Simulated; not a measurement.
# EuS (Fm-3m): further runs

Aim: see how the results for EuS move with the level of theory and the settings. Levels: RPBE, r2SCAN, LDA. Tasks: band structure, density of states.

Everything below comes from runs of the program. Logs are shortened: lines on timing, memory, paths and dates and some standing lists are left out, and cuts for length are marked.

**Experimental background.**

“Crystal-field mediated electronic transitions of EuS up to 35 GPa”, 2022, pmc:8786971 reports, for a powder of EuS at 300 K: band gap 1.72 eV (optical).

How close the calculation comes is told below.

## Step 1: The crystal as given

The structure is cubic, space group Fm-3m (No. 225). The conventional cell has a = 5.957 Å, b = 5.957 Å, c = 5.957 Å, α = 90.00°, β = 90.00°, γ = 90.00°. Eu (site symmetry m-3m) is surrounded by 6 S at 2.98 Å. S (site symmetry m-3m) has 6 Eu at 2.98 Å as nearest neighbours.

## Step 2: Band structure, RPBE, collinear spin, ferromagnetic start

input.yaml reads:

```yaml
crystal:
  lattice:
    - [0.0, 2.9785, 2.9785]
    - [2.9785, 0.0, 2.9785]
    - [2.9785, 2.9785, 0.0]
  atoms:
    - { symbol: Eu, position: [0.0, 0.0, 0.0], spin: 7.0 }
    - { symbol: S, position: [0.5, 0.5, 0.5] }
hamiltonian:
  xc: rpbe
  pseudopotentials: { kind: paw }
magnetization:
  spin_polarized: true
kpoints:
  mp_grid: { grid: [8, 8, 8] }
  band_path:
    path:
      - [[0.0, 0.0, 0.0], [0.5, 0.0, 0.5], [0.5, 0.25, 0.75], [0.375, 0.375, 0.75], [0.0, 0.0, 0.0], [0.5, 0.5, 0.5], [0.625, 0.25, 0.625], [0.5, 0.25, 0.75], [0.5, 0.5, 0.5], [0.375, 0.375, 0.75]]
      - [[0.625, 0.25, 0.625], [0.5, 0.0, 0.5]]
    npoints: 14
scf:
  occupations: { method: fermi_dirac, width: 0.05 }
  n_extra_bands: 6
output:
  forces: true
  stress: true
  eigenvalues: true
  fatbands: false
```

Potentials or basis: built-in PAW.

Started as:

```sh
dft run input.yaml --threads 2 --pin off --max-ram 5120MiB --backend cpu --events-out ev --progress --plain --runs-dir out
```

Standard output:

```text
Warning: the band count 18 (scf.n_extra_bands) hosts the net moment |M| = 7.0000 μB (N_el = 23) but caps the reachable moment at 2·n_bands − N_el = 13.0000 μB, below the 19 bands that the automatic rule leaves for it — a moment growing past the seed, or the majority channel's smearing tail, pins there with fewer empty majority states than that count leaves; raise or omit scf.n_extra_bands unless the cap is intended
Warning: RAYON_NUM_THREADS=2 ignored (pool sized by the plan → 2); use --threads N
scf.n_extra_bands = 6 over 12 filled bands (N_el = 23.0): the run solves 18 bands
Engine: dft, aarch64-unknown-linux-gnu
Pseudopotentials: kind: paw
Pseudopotential: Eu, paw, valence charge 17, recommended cutoff 420 eV (normal), Eu.paw
Pseudopotential: S, paw, valence charge 6, recommended cutoff 420 eV (normal), S.paw
Functional definition: RPBE
  parameter kappa = 0.804
  parameter beta = 0.06672455060314922
  exchange = rpbe_x(kappa = kappa, mu = beta*pi^2/3)
  correlation = pbe_c(beta = beta)
Crystal: 2 atoms, lattice volume = 52.847 Å³
Basis set: ecut = 420 eV, 1037 PW (Γ), exchange–correlation on 60×60×60 points (8 copies of the dense FFT grid, shifted against one another)
Bands: 18, of which v1, the nominal top of the filled ones, is band 12 counted from 1 (11 counted from 0)
Symmetry: 48 space group operations
Space group: Fm-3m (ITA 225), of the structure as read, at distance tolerance 3.8e-5 Å
Magnetic group: BNS 225.116 (UNI 1618), of the structure as read, at distance tolerance 3.8e-5 Å
k-points: 29 of 512
Non-local potential: Eu, projectors of the file, l = 0: 3, l = 1: 2, l = 2: 2, l = 3: 3
Non-local potential: S, projectors of the file, l = 0: 2, l = 1: 2, l = 2: 2
PAW form: soft (Blöchl's): semilocal exchange-correlation on the pseudo side does not see the compensation charge
PAW frozen core: Eu, regenerated for the run's functional, and the local potential with it (the file was generated under x = pbe(κ = 0.804, μ = 0.2195149727645171), c = pbe(β = 0.06672455060314922))
PAW frozen core: S, regenerated for the run's functional, and the local potential with it (the file was generated under x = pbe(κ = 0.804, μ = 0.2195149727645171), c = pbe(β = 0.06672455060314922))
PAW one-centre angular grid: Eu, 590 points (default); XC on 64 Gauss nodes
PAW one-centre angular grid: S, 110 points (default); XC on 64 Gauss nodes
Initial density: superposition of atomic densities (chi_scale 0.1, normalization cell)
Starting moments: Σ|m| = 7 μB on 1 of 2 sites
Initial wavefunctions: pseudopotential atomic-orbital guess
Functional: x = rpbe, c = pbe(β = 0.06672455060314922)
SCF iter   1: F=—  HF=-9686.189661 eV  |F-HF|=—  |Δ(HF+E_count)|=         —  Δρ=4.06e-2 (↑4.06e-2 ↓2.39e-2)  dr2=1.03e0  dr2_m=3.72e-1  M=6.829 μB ∫|m|=6.927 μB  β_m=0.30  ethr=3.10e-3  ⟨swp⟩=5.9  Hψ=4945  notcnv=0
Mixer restart at iter 1: flushing history
preconditioner: auto → Kerker (q_TF=auto, 2.375 Å⁻¹)  [metal: Δε(μ)=0.030 eV  Ē_g=12.067 eV  σ=0.050 eV  W_gap=0.15  n_scr=14 (ndim 8)  ℏωp=23.4 eV  f_vac=0.000  D(μ)=4.06/eV (n_scr^D=58)]
spin=Collinear: Kerker preconditioning applied to the charge; magnetization (m = ρ↑ − ρ↓) channel mixes plain (no charge-response kernel on spin).
SCF iter   2: F=—  HF=-9686.410767 eV  |F-HF|=—  |Δ(HF+E_count)|=   2.21e-1  Δρ=2.73e-2 (↑2.73e-2 ↓1.72e-2)  dr2=5.32e-1  dr2_m=1.71e-1  M=6.839 μB ∫|m|=6.941 μB  β_m=0.55  ethr=3.10e-3  ⟨swp⟩=2.4  Hψ=2001  notcnv=0  defer=48
SCF iter   3: F=—  HF=-9686.854903 eV  |F-HF|=—  |Δ(HF+E_count)|=   4.44e-1  Δρ=1.55e-2 (↑1.55e-2 ↓4.81e-3)  dr2=1.39e-1  dr2_m=3.24e-2  M=6.897 μB ∫|m|=7.023 μB  β_m=0.64  ethr=2.31e-3  ⟨swp⟩=3.1  Hψ=2074  notcnv=0  defer=54
SCF iter   4: F=—  HF=-9687.069480 eV  |F-HF|=—  |Δ(HF+E_count)|=         —  Δρ=6.51e-3 (↑6.51e-3 ↓2.84e-3)  dr2=5.27e-2  dr2_m=3.12e-3  M=6.963 μB ∫|m|=7.097 μB  β_m=0.64  ethr=6.02e-4  ⟨swp⟩=3.0  Hψ=2549  notcnv=0  defer=57
Mixer restart at iter 4: flushing history
SCF iter   5: F=—  HF=-9687.116731 eV  |F-HF|=—  |Δ(HF+E_count)|=   4.73e-2  Δρ=4.22e-3 (↑4.22e-3 ↓1.91e-3)  dr2=2.73e-2  dr2_m=1.11e-3  M=6.975 μB ∫|m|=7.114 μB  β_m=0.69  ethr=2.29e-4  ⟨swp⟩=3.1  Hψ=1887  notcnv=0  defer=60
SCF iter   6: F=—  HF=-9687.144346 eV  |F-HF|=—  |Δ(HF+E_count)|=   2.76e-2  Δρ=1.14e-3 (↑1.14e-3 ↓8.53e-4)  dr2=3.46e-3  dr2_m=6.41e-5  M=6.990 μB ∫|m|=7.135 μB  β_m=0.91  ethr=1.19e-4  ⟨swp⟩=3.2  Hψ=2543  notcnv=0  defer=59
SCF iter   7: F=—  HF=-9687.145705 eV  |F-HF|=—  |Δ(HF+E_count)|=   1.36e-3  Δρ=1.64e-3 (↑1.64e-3 ↓3.90e-4)  dr2=1.47e-3  dr2_m=2.64e-4  M=6.992 μB ∫|m|=7.137 μB  β_m=0.81  ethr=1.50e-5  ⟨swp⟩=2.5  Hψ=2156  notcnv=0  defer=61
SCF iter   8: F=—  HF=-9687.146135 eV  |F-HF|=—  |Δ(HF+E_count)|=   4.30e-4  Δρ=2.11e-4 (↑1.91e-4 ↓2.11e-4)  dr2=1.17e-4  dr2_m=8.35e-7  M=6.991 μB ∫|m|=7.137 μB  β_m=0.90  ethr=6.38e-6  ⟨swp⟩=2.3  Hψ=2247  notcnv=0  defer=61
SCF iter   9: F=—  HF=-9687.146333 eV  |F-HF|=—  |Δ(HF+E_count)|=   1.98e-4  Δρ=1.18e-4 (↑1.18e-4 ↓6.99e-5)  dr2=1.50e-5  dr2_m=1.46e-6  M=6.991 μB ∫|m|=7.138 μB  β_m=0.95  ethr=5.09e-7  ⟨swp⟩=2.7  Hψ=1719  notcnv=0  defer=61
SCF iter  10: F=—  HF=-9687.146281 eV  |F-HF|=—  |Δ(HF+E_count)|=   5.19e-5  Δρ=3.08e-5 (↑3.08e-5 ↓1.45e-5)  dr2=8.55e-7  dr2_m=9.95e-8  M=6.991 μB ∫|m|=7.139 μB  β_m=0.98  ethr=6.52e-8  ⟨swp⟩=2.0  Hψ=1570  notcnv=0  defer=61
SCF iter  11: F=—  HF=-9687.146283 eV  |F-HF|=—  |Δ(HF+E_count)|=   1.66e-6  Δρ=7.27e-6 (↑7.27e-6 ↓2.78e-6)  dr2=3.41e-8  dr2_m=5.95e-9  M=6.991 μB ∫|m|=7.139 μB  β_m=0.99  ethr=3.72e-9  ⟨swp⟩=2.1  Hψ=1730  notcnv=0  defer=61
SCF iter  12: F=-9687.146283 eV  HF=-9687.146283 eV  |F-HF|=1.28e-9  |Δ(HF+E_count)|=   7.90e-8  Δρ=5.60e-7 (↑5.60e-7 ↓4.44e-7)  dr2=4.16e-10  dr2_m=9.09e-12  M=6.991 μB ∫|m|=7.139 μB  ethr=1.48e-10  ⟨swp⟩=6.0  Hψ=4770  notcnv=0
SCF 1 converged in 12 iterations: F = -9687.146283 eV  dr2 = 4.16e-10
NSCF: frozen V_eff on 142 k-points
SCF converged after 12 iterations
Magnetization: 6.9914 μB (14.9957 up, 8.0043 down)
Absolute magnetization: 7.1393 μB (∫|ρ↑−ρ↓|, with the PAW one-centre terms)
Spin contamination: 0.0118 ħ² per cell (⟨S²⟩ above its minimum at these occupations)
Per-site moments (μB) at R_I (Å): [(6.7705379087685005, 1.22863125), (-0.06804488229212947, 1.22863125)]
Free energy (F): -9687.146283 eV
Harris-Foulkes:  -9687.146283 eV  (|F-HF|=1.28e-9)
Internal energy: -9687.137828 eV  (E = F + TS)
E sigma→0 (E₀):  -9687.142056 eV
Entropy (-TS):   -0.008455 eV (-4.227 meV/atom)
Fermi energy:    10.499187 eV
--- Per-component energies (eV) ---
  E_band       = -4.897623
  E_kinetic    = 460.533195
  E_local      = -2150.083987  (includes V_loc(G=0)·N_el)
  E_nonlocal   = 498.490903
  E_hartree    = 851.822755
  E_xc         = -277.094918
  E_vxc        = -292.918074  (∫ρ·V_xc dr)
  E_paw        = -7000.995851  (= ΣΔE_a)
  E_vpaw       = -224.564658  (= ΣTr[D̂ρ^β])
  E_aug_tail   = 0.000002  (compensation charges beyond the density's cutoff)
  E_ewald      = -2069.644683
  E_core_change = -0.165244  (= ΣΔE_core)
  E_smearing   = -0.008455  (= −TS)
  E_closure    = -0.000000  (closes the sum)
  Σ components = -9687.146283   (vs F -9687.146283, Δ=0.00e0)
--- Forces (eV/Å), atoms counted from 1 ---
  atom   1  Eu    -0.00000000     0.00000000    -0.00000000
  atom   2  S      0.00000000    -0.00000000    -0.00000000
  max |Σ_I F_I| component: 7.66e-30 eV/Å
--- Stress (GPa, compression-positive) ---
       -0.214039       0.000000      -0.000000
        0.000000      -0.214039       0.000000
        0.000000      -0.000000      -0.214039
  P = ⅓ Tr σ = -0.2140 GPa (-2.140 kbar)
--- Band table (eV; the first three rows and the last of 58) ---
  k-point 0 ↑: bands = ["-31.0445", "-9.7377", "-9.7377", "-9.7377", "-3.0007", "7.6904", "7.6904", "7.6904", "10.0454", "10.2021", "10.2021", "10.2021", "10.5170", "10.5170", "10.5170", "11.3895", "11.6163", "11.6163"]
  k-point 1 ↑: bands = ["-31.0426", "-9.7883", "-9.7412", "-9.7412", "-2.8835", "7.1539", "7.4931", "7.4931", "10.0387", "10.1730", "10.1730", "10.2028", "10.3474", "10.3846", "10.3846", "11.6582", "11.9076", "11.9076"]
  k-point 2 ↑: bands = ["-31.0381", "-9.9060", "-9.7498", "-9.7498", "-2.5959", "6.1795", "7.0854", "7.0854", "10.0277", "10.1221", "10.1221", "10.2044", "10.2291", "10.2423", "10.2423", "11.9911", "12.6293", "12.6293"]
  k-point 28 ↓: bands = ["-27.8881", "-7.6081", "-7.6081", "-7.5744", "-2.4374", "6.5159", "6.9299", "6.9299", "12.8135", "12.8135", "14.6664", "14.7533", "14.7996", "14.7996", "14.9464", "15.1926", "15.1926", "15.2241"]
```

It took 5.8 s on 2 threads of Arm Neoverse V1, shared host; peak memory 0.38 GiB.

What came out:

```yaml
Free_energy: -9687.1463 eV
Pressure: -0.2 GPa
Band_gap_on_the_k_mesh: none (metal or under the smearing width)
Net_moment: 6.99 μB per cell
Absolute_moment: 7.14 μB per cell
Site_moments: Eu +6.77; S -0.07 μB
```

Levels at the corners of the path, in eV from the Fermi level:
Spin up:
```tsv
point	band 13	band 14	band 15	band 16	band 17	band 18
Γ	0.02	0.02	0.02	0.89	1.12	1.12
X	-0.35	-0.31	-0.13	-0.13	3.09	3.32
W	-0.33	-0.32	-0.28	1.93	1.93	3.62
K	-0.35	-0.31	-0.25	0.81	3.66	4.07
Γ	0.02	0.02	0.02	0.89	1.12	1.12
L	-0.34	-0.31	-0.29	2.95	3.25	3.68
U	-0.35	-0.31	-0.25	0.81	3.66	4.07
W	-0.33	-0.32	-0.28	1.93	1.93	3.62
L	-0.34	-0.31	-0.29	2.95	3.25	3.68
K	-0.35	-0.31	-0.25	0.81	3.66	4.07
U	-0.35	-0.31	-0.25	0.81	3.66	4.07
X	-0.35	-0.31	-0.13	-0.13	3.09	3.32
```
Spin down:
```
point  band 4  band 5  band 6  band 7  band 8  band 9  band 10  band 11  band 12  band 13
    Γ  -17.89  -13.50   -2.67   -2.67   -2.67    1.61     1.93     1.93     1.93     2.76
    X  -18.01  -13.18   -3.77   -3.01   -3.01   -0.03     3.97     4.05     4.20     4.28
    W  -18.07  -12.94   -3.98   -3.57   -3.57    2.31     2.31     4.17     4.25     4.30
    K  -17.98  -12.95   -3.96   -3.69   -3.41    1.24     3.77     4.12     4.18     4.30
    Γ  -17.89  -13.50   -2.67   -2.67   -2.67    1.61     1.93     1.93     1.93     2.76
    L  -17.92  -12.55   -5.12   -3.78   -3.78    2.94     4.04     4.04     4.14     4.34
    U  -17.98  -12.95   -3.96   -3.69   -3.41    1.24     3.77     4.12     4.18     4.30
    W  -18.07  -12.94   -3.98   -3.57   -3.57    2.31     2.31     4.17     4.25     4.30
    L  -17.92  -12.55   -5.12   -3.78   -3.78    2.94     4.04     4.04     4.14     4.34
    K  -17.98  -12.95   -3.96   -3.69   -3.41    1.24     3.77     4.12     4.18     4.30
    U  -17.98  -12.95   -3.96   -3.69   -3.41    1.24     3.77     4.12     4.18     4.30
    X  -18.01  -13.18   -3.77   -3.01   -3.01   -0.03     3.97     4.05     4.20     4.28
```

Caveat: spin-orbit coupling is left out, which moves the levels of the heavy elements; a cell with one magnetic atom can't hold antiferromagnetic order, which such compounds often take; without U or exact exchange the f levels are misplaced, which can close gaps and shift moments and volumes; the PAW data sets come from PBE, with cores solved anew for the run's functional, which leaves a small shift of forces and pressure. The state reached can hang on the start; a lower one may exist.

## Step 3: Density of states, r2SCAN, collinear spin, ferromagnetic start

input.yaml reads:

```yaml
crystal:
  lattice:
    - [0.0, 2.9785, 2.9785]
    - [2.9785, 0.0, 2.9785]
    - [2.9785, 2.9785, 0.0]
  atoms:
    - { symbol: Eu, position: [0.0, 0.0, 0.0], spin: 7.0 }
    - { symbol: S, position: [0.5, 0.5, 0.5] }
hamiltonian:
  xc: r2scan
  pseudopotentials: { kind: paw }
magnetization:
  spin_polarized: true
kpoints:
  mp_grid: { grid: [8, 8, 8] }
scf:
  occupations: { method: fermi_dirac, width: 0.05 }
  n_extra_bands: 6
output:
  forces: true
  stress: true
  eigenvalues: true
  dos: { projected: false, de: 0.05, nscf_kmesh: { grid: [12, 12, 12] } }
```

Potentials or basis: built-in PAW.

Started as:

```sh
dft run input.yaml --threads 2 --pin off --max-ram 5120MiB --backend cpu --events-out ev --progress --plain --runs-dir out
```

Run time: 13 s. Hardware: 2 threads of Arm Neoverse V1, shared host; peak memory 0.52 GiB.

It converged, with:

- Free energy: -9690.9389 eV
- Pressure: -2.1 GPa
- Band gap on the k mesh: none (metal or under the smearing width)
- Net moment: 6.99 μB per cell
- Absolute moment: 7.14 μB per cell
- Site moments: Eu +6.81; S -0.07 μB
- Density of states at the Fermi level: 0.17 states/eV per cell

Levels at points of the mesh, in eV from the Fermi level:
Spin up:
```
             k point  band 13  band 14  band 15  band 16  band 17  band 18
  (0.00, 0.00, 0.00)     0.00     0.00     0.00     1.27     1.27     1.27
 (0.00, 0.00, -0.50)    -0.35    -0.32    -0.32     3.24     3.53     3.93
(0.00, -0.50, -0.50)    -0.37    -0.33    -0.15    -0.15     3.32     3.71
```
Spin down:
| k point | band 4 | band 5 | band 6 | band 7 | band 8 | band 9 | band 10 | band 11 | band 12 | band 13 |
| --- | --- | --- | --- | --- | --- | --- | --- | --- | --- | --- |
| (0.00, 0.00, 0.00) | -18.30 | -14.16 | -2.86 | -2.86 | -2.86 | 1.96 | 2.11 | 2.11 | 2.11 | 3.13 |
| (0.00, 0.00, -0.50) | -18.33 | -13.14 | -5.35 | -4.00 | -4.00 | 3.27 | 4.43 | 5.19 | 5.19 | 5.28 |
| (0.00, -0.50, -0.50) | -18.43 | -13.84 | -3.99 | -3.21 | -3.21 | 0.02 | 4.42 | 4.59 | 5.57 | 5.79 |

States per cell in windows of 0.5 eV (zero at the Fermi level; states under -8 eV left out):
```
from (eV)    up  down
     -8.0  0.00  0.00
     -7.5  0.00  0.00
     -7.0  0.00  0.00
     -6.5  0.00  0.00
     -6.0  0.00  0.00
     -5.5  0.24  0.07
     -5.0  0.53  0.47
     -4.5  0.63  0.39
     -4.0  1.28  1.44
     -3.5  0.32  0.61
     -3.0  0.00  0.03
     -2.5  0.00  0.00
     -2.0  0.00  0.00
     -1.5  0.00  0.00
     -1.0  0.04  0.00
     -0.5  6.97  0.00
      0.0  0.10  0.03
      0.5  0.15  0.09
      1.0  0.24  0.15
      1.5  0.30  0.23
      2.0  0.33  0.30
      2.5  0.36  0.31
      3.0  0.54  0.33
      3.5  0.63  0.56
      4.0  0.35  0.64
      4.5  0.00  0.87
      5.0  0.00  0.95
      5.5  0.00  2.34
      6.0  0.00  3.19
      6.5  0.00  0.00
      7.0  0.00  0.00
      7.5  0.00  0.00
```

Caveat: the magnetic or orbital state may not be the lowest; spin-orbit coupling is left out, which moves the levels of the heavy elements; a cell with one magnetic atom can't hold antiferromagnetic order, which such compounds often take; without U or exact exchange the f levels are misplaced, which can close gaps and shift moments and volumes; the PAW data sets come from PBE, with cores solved anew for the run's functional, which leaves a small shift of forces and pressure. The state reached can hang on the start; a lower one may exist.

(Continued in part 2 of 2.)
